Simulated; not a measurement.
## ThCu₂P₂

**The experiment.** The Crystallography Open Database holds a cell as deposited of trigonal ThCu2P2 (space group P-3m1), temperature not stated (1979): a, c = 4.028, 6.469 Å, 18.18 Å³/atom.

Method: PBE, scalar-relativistic; no spin polarisation; PAW, 420 eV, Γ-centred 8×8×6 mesh, 0.05 eV Gaussian smearing; PAW files: the program's generated set soft_2.

```
Th Cu P
1.0
     4.02224    0.00000    0.00000
    -2.01112    3.48336    0.00000
     0.00000    0.00000    6.49078
Th Cu P
1 2 2
Direct
  0.00000 0.00000 0.00000
  0.33333 0.66667 0.63855
  0.66667 0.33333 0.36145
  0.33333 0.66667 0.26790
  0.66667 0.33333 0.73210
```

The chain of runs began from a cell as deposited in COD, expanded in volume.

The geometry was relaxed with PBE and stays fixed; the gap of the first row includes a band path, the others are on their meshes. A negative pressure means that the level wants a smaller cell.

```
 level  k-mesh  gap (eV)  P (GPa)  f electrons (Löwdin)  rough cost (core-min)
   PBE   8×8×6      0.11      0.0                  0.67                      –
PBEsol   8×8×6      0.06     -4.5                  0.66                   0.27
```

Q: One more run on this cell gave a gap of 0.08 eV (close to the smearing width), a pressure of -7.1 GPa. Which level was it?
A. r²SCAN (8×8×6, 500 eV)
B. PBE with spin–orbit coupling (8×8×6)
C. HSE06 (6×6×4)
D. LDA (8×8×6)

A: D.

Q: One more run on this cell gave a gap of 0.08 eV (close to the smearing width), a pressure of -0.1 GPa. Which level was it?
A. LDA (8×8×6)
B. r²SCAN (8×8×6, 500 eV)
C. PBE with spin–orbit coupling (8×8×6)
D. HSE06 (6×6×4)

A: C.

The levels offered and not asked for:
```tsv
level	k-mesh	gap (eV)	P (GPa)	f electrons (Löwdin)	rough cost (core-min)
r²SCAN	8×8×6, 500 eV	0.26	-0.7	0.64	0.5
HSE06	6×6×4	0.42	0.0	0.54	5
```

**Why the levels differ.**

To first order a pressure P at this geometry moves the equilibrium volume by ΔV/V ≈ P/B0, with B0 = 112 GPa from PBE's equation of state: r²SCAN −0.74/112.0 = −0.7 %, about 18.1 Å³/atom; PBEsol −4.50/112.0 = −4.0 %, about 17.5 Å³/atom; LDA −7.14/112.0 = −6.4 %, about 17.0 Å³/atom (from 18.19). These are estimates, not relaxations, and those over 6 % overshoot where the cell shrinks, since it stiffens.

The database's cell has 18.18 Å³/atom; among these estimates PBE comes closest.

The pressures rise from LDA over PBEsol to PBE. The gradient terms favour an uneven density and so weaken the binding; PBEsol's are smaller than PBE's, and LDA has none.

HSE06 widens the gap from 0.11 to 0.42 eV (meshes differ): its quarter of short-range exact exchange removes part of the self-interaction that holds occupied states too high in PBE.

**Against experiment.** PBE gives 4.022, 6.491 Å and 18.19 Å³/atom, +0.1 % in volume (+0.0 % in length) from the database's cell. Agreement this close is partly luck: the calculation is for a static lattice, the crystal has zero-point motion and thermal expansion, roughly 0.6 to 1.5 % in volume at 300 K (room temperature assumed) by Grüneisen's rule, γ·3k_BT/(B0·V0) with γ of 1 to 2.5.

Gaps under 0.15 eV aren't resolved from a metal at this smearing.

The hybrid's mesh is coarser. The hybrid's pressure is less tightly converged. Pressures are a third of the stress tensor's trace; costs are rough, on shared cores.

ThCu₂P₂ is charge-balanced if thorium is tetravalent, copper monovalent with a filled d shell, and phosphorus a phosphide without P–P bonds, as the geometry suggests. A small gap between mainly P 3p and Cu 3d valence states and empty Th 6d/5f states is therefore plausible, and r²SCAN and HSE06 open one of 0.26 and 0.42 eV.

The f count of 0.54 to 0.67 doesn't contradict tetravalent thorium: it probably reflects phosphorus states mixing with formally empty 5f orbitals, not a localised f electron. HSE06 gives both the widest gap and the lowest count, as expected if the empty f levels move up and mix less. The link isn't strict, since PBEsol has a smaller gap than PBE at practically the same count.

Spin–orbit coupling hardly changes the pressure, which fits a thorium ion whose valence 5f and 6d shells are formally empty. Its effect on the hybrid gap remains open, so 0.42 eV isn't yet a prediction for the fully relativistic crystal.

Hardware for the timed runs behind this: 4 threads of Arm Neoverse V2. The hosts were shared with other jobs. The program was a development build.
